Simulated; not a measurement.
**Density of states of Mn3Si**

```
Mn Si
1.0
     0.00000    2.86100    2.86100
     2.86100    0.00000    2.86100
     2.86100    2.86100    0.00000
Mn Si
3 1
Direct
  0.50000 0.50000 0.50000
  0.25000 0.25000 0.25000
  0.75000 0.75000 0.75000
  0.00000 0.00000 0.00000
```

The conventional cell has a = 5.722 Å, b = 5.722 Å, c = 5.722 Å, α = 90.00°, β = 90.00°, γ = 90.00°. Mn (atom 1) has 8 Mn at 2.48 Å as nearest neighbours. Around Mn (atom 2) lie 4 Mn at 2.48 Å and 4 Si at 2.48 Å. Si (atom 4) is surrounded by 8 Mn at 2.48 Å.

The cell comes from COD entry 9015794, which wasn't checked; take it as a given geometry.

The magnetic state is the one reached from the start moments; no search over orders was made, so it needn't be the ground state.

These are results of DFT, PBE, all-electron LAPW, scalar-relativistic, not measurements.

The runs use a Γ-centred 11×11×11 k mesh, Fermi–Dirac smearing of 0.03 eV, basis error target 1 meV/atom, spin-polarised from start moments Mn1 4, Mn2 4, Mn3 4 μB, ending with a cell moment of 1.00 μB.

(1) Which of the resolved shells contributes most within 0.3 eV of the Fermi level?

(2) Where is the centre of the filled Mn 3d states between -14 eV and the top of the filled states?

(3) Tabulate the density of states.

## Answers

(1) Mn 3d, with 94 % of all states there; Si 3p follows with 2 %.

(2) -2.08 eV from the Fermi level.

(3) States per eV and cell, averaged over 0.6 eV, from -5.8 to 3.6 eV, with energies (bin centres) from the Fermi level; empty bins are left out. The partial columns, the largest 5 alone, are projections on Löwdin-orthogonalised atomic shells (those that the program's projection atoms carry: the occupied ones and, for some elements, an empty d or f shell; other empty shells have no column), summed over atoms of an element and both spins. Weights on diffuse s and p shells depend on that basis and aren't pure angular character.
```csv
E (eV),spin-up,spin-down,Mn 3d,Si 3p,Mn 4s,Si 3s,Mn 3p
-5.6,1.05,1.13,0.58,0.91,0.51,0.12,0.02
-5.0,0.59,0.46,0.40,0.41,0.18,0.04,0.01
-4.4,1.56,0.75,1.22,0.81,0.24,0.01,0.01
-3.8,1.38,2.21,1.97,1.24,0.32,0.01,0.02
-3.2,1.66,1.24,2.17,0.34,0.31,0.01,0.01
-2.6,4.24,1.62,5.19,0.36,0.14,0.02,0.01
-2.0,1.64,3.55,4.60,0.28,0.08,0.02,0.01
-1.4,1.18,4.26,4.83,0.22,0.06,0.06,0.01
-0.8,3.17,2.36,5.05,0.17,0.12,0.05,0.01
-0.2,3.56,0.50,3.76,0.13,0.06,0.01,0.00
0.4,2.13,0.00,2.03,0.03,0.02,0.00,0.00
1.0,3.30,4.39,7.27,0.21,0.11,0.01,0.00
1.6,1.36,3.78,4.59,0.30,0.13,0.02,0.00
2.2,1.06,1.39,1.77,0.35,0.14,0.07,0.00
2.8,0.76,0.89,0.95,0.37,0.10,0.09,0.00
3.4,0.60,0.69,0.59,0.34,0.10,0.13,0.00
```

Time and hardware: the run behind this (4 atoms in its input) took 2.6 min of wall time on one thread (processor not recorded). The program was a development build.
